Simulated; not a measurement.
This input for Gd2CuO4 was spoiled on purpose:

```yaml
crystal:
  lattice:
    - [-1.9394046252, 1.9394046252, 5.938140932]
    - [1.9394046252, -1.9394046252, 5.938140932]
    - [1.9394046252, 1.9394046252, -5.938140932]
  atoms:
    - { symbol: Gd, position: [0.349845761, 0.349845761, 0.0], spin: 7.0 }
    - { symbol: Gd, position: [0.650154239, 0.650154239, 0.0], spin: 7.0 }
    - { symbol: Cu, position: [0.0, 0.0, 0.0], spin: -1.0 }
    - { symbol: O, position: [0.75, 0.25, 0.5] }
    - { symbol: O, position: [0.25, 0.75, 0.5] }
    - { symbol: O, position: [0.5, 0.0, 0.5] }
    - { symbol: O, position: [0.0, 0.5, 0.5] }
basis:
  ecutwfc: 500
  ecutrho_ratio: 4
kpoints:
  mp_grid: { grid: [10, 10, 10] }
hamiltonian:
  xc: r2scan
scf:
  occupations: { method: gaussian, width: 0.05 }
  max_iter: 3
output:
  forces: true
  stress: true
magnetization:
  spin_polarized: true
```

Launched as:
```sh
dft run input.yaml --threads 4 --pin off --max-ram 8192MiB --backend cpu --events-out ev --progress --plain --runs-dir out
```

Task: What is wrong with it?

Result: Too few SCF iterations. Against the sound input: scf.max_iter: 3.

What the program printed:

```
SCF iter   1: F=—  HF=-27609.909419 eV  |F-HF|=—  |Δ(HF+E_count)|=         —  Δρ=9.68e-2 (↑9.68e-2 ↓8.64e-2)  dr2=3.16e1  dr2_τ=1.71e-1  dr2_m=3.49e-1  M=13.260 μB ∫|m|=13.756 μB  β_m=1.00  ethr=3.10e-3  ⟨swp⟩=2.0  Hψ=55461  notcnv=0
Mixer restart at iter 1: flushing history
SCF iter   2: F=—  HF=-27608.186068 eV  |F-HF|=—  |Δ(HF+E_count)|=    1.72e0  Δρ=3.95e-2 (↑3.95e-2 ↓3.74e-2)  dr2=3.95e0  dr2_τ=3.28e-2  dr2_m=1.74e-1  M=13.975 μB ∫|m|=14.011 μB  β_m=1.00  ethr=3.10e-3  ⟨swp⟩=2.0  Hψ=44903  notcnv=0  κ⁻¹=1.0e0(r=1)
SCF iter   3: F=—  HF=-27607.399069 eV  |F-HF|=—  |Δ(HF+E_count)|=   7.87e-1  Δρ=2.21e-2 (↑2.21e-2 ↓2.05e-2)  dr2=2.46e0  dr2_τ=1.44e-2  dr2_m=8.09e-3  M=13.932 μB ∫|m|=13.992 μB  β_m=1.00  ethr=3.10e-3  ⟨swp⟩=2.0  Hψ=41556  notcnv=0  κ⁻¹=4.9e-2(r=2)
```

```
Error: did not converge after 3 iterations: dr2 = 2.46e0 (threshold 1.00e-7), under the density mixer `broyden`, which `scf.mixing.algorithm: auto` chose by the deck's other keys (type `scf.mixing.algorithm: broyden` to keep it); raise `scf.max_iter`, which need not help a stalled SCF, or adjust the mixing (`scf.mixing`) or, under a smearing, its width (`scf.occupations.width`, in either direction: another width is another result); this SCF holds its density and magnetisation to the symmetry operations that it keeps, and cannot end on a state that breaks one of them: if the state sought breaks one, re-run with `crystal.symmetry.detect: false`, without `crystal.symmetry.time_reversal: true`, on a non-collinear deck whose state breaks time reversal, with `crystal.symmetry.time_reversal: false` beside it (there exact exchange or a DFT+U term alone can polarise the run; a magnetic state wants …
```

The run ended without convergence. Run time: 19 s on 4 threads of Arm Neoverse V2 (shared host), peak memory 1.2 GiB. The run before the change (r²SCAN, 500 eV, 10×10×10 mesh) gave:

| run | P (GPa) | gap on the mesh (eV) | cell moment (μB) | largest force component (eV/Å) |
| --- | --- | --- | --- | --- |
| sound | -0.1 | metal | 13.90 | 0.003 |

The two runs also differ in their start: the sound one had the moments 7.53, 7.53, -0.08, 0.00, 0.00, 0.00, 0.00 μB typed, and went on from the state of an earlier run.

The chain of runs began from a cell as deposited in COD, expanded in volume.

Of that run: Without a U the 4f levels of Gd lie too near the Fermi level, so their share of the states there, and what hangs on it, is overstated. The run wasn't fully tested for a lower electronic state.
